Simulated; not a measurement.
Li2S:

```
S Li
1.0
     0.00000    2.84450    2.84450
     2.84450    0.00000    2.84450
     2.84450    2.84450    0.00000
S Li
1 2
Direct
  0.00000 0.00000 0.00000
  0.75000 0.75000 0.75000
  0.25000 0.25000 0.25000
```

* Program: an electronic-structure code
* Task: single point
* Functional: PBE
* Potentials or basis: all-electron LAPW, scalar-relativistic
* Cutoff: 167 eV (chosen from the basis error)
* Basis error allowed: 0.001 eV/atom
* k mesh: 8 × 8 × 8
* Occupations: fermi-dirac, width 0.05 eV
* Spin: no spin polarisation

On this cell: pressure 0.4 GPa; largest force zero by symmetry; band gap on the k mesh 3.39 eV, indirect (least direct gap 4.29 eV).

The same run follows on a disturbed copy (atoms moved at random, drawn with an rms of 0.05 Å):

```
S Li
1.0
     0.00000    2.84450    2.84450
     2.84450    0.00000    2.84450
     2.84450    2.84450    0.00000
S Li
1 2
Direct
  0.00031 0.99598 0.01572
  0.73735 0.74867 0.74925
  0.24848 0.25826 0.24479
```

Problem. What changes?

Solution. The energy moves by +5.0 meV/atom; pressure 0.5 GPa; largest force 0.282 eV/Å; band gap on the k mesh 3.34 eV, indirect (least direct gap 4.24 eV).

Forces on the atoms (eV/Å):
```
S   -0.093 -0.266  0.012
Li   0.072  0.166  0.086
Li   0.021  0.100 -0.097
```

Stress tensor (GPa, compression positive):
```
 0.51 -0.13 -0.08
-0.13  0.44 -0.06
-0.08 -0.06  0.56
```

A k mesh can miss the band edges.

Run times: of two timed runs behind this (PBE single point; inputs of 3 atoms), the shorter took 2.3 s of wall time and the longer 20 s, on 2 threads of Arm Neoverse V1. Launch command: `dft run input.yaml --threads 2 --pin off --max-ram 6144MiB --backend cpu --events-out ev --progress --plain --runs-dir out`. The hosts were shared with other jobs. The program was a development build.
